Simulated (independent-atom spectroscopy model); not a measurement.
Electron backscattering and penetration of CdCu₂SnSe₄

Material: CdCu₂SnSe₄, density 5.768 g/cm³ (from a cell in the Crystallography Open Database). Simulated by single-scattering Monte Carlo in a thick homogeneous target (6000 tracks per energy, so values carry statistical noise): Dirac partial-wave elastic cross sections of free atoms and continuous slowing down by the Joy-Luo formula, without straggling or secondary electrons. Tracks are followed down to 3 % of the beam energy or 100 eV, whichever is larger.

Beam tilt 60° from the normal.

| beam (keV) | backscatter coefficient | mean exit energy / beam energy | depth holding 99 % of tracks (nm) | median deposition depth (nm) | radius holding 90 % of exits (nm) |
| --- | --- | --- | --- | --- | --- |
| 5 | 0.53 | 0.77 | 160 | 40 | 99 |
| 7 | 0.52 | 0.78 | 270 | 69 | 160 |
| 20 | 0.53 | 0.80 | 1500 | 400 | 870 |

Run: 0.86 s of CPU time on 1 thread of Intel(R) Xeon(R) Processor @ 2.60GHz (shared host), peak memory 0.87 GiB.
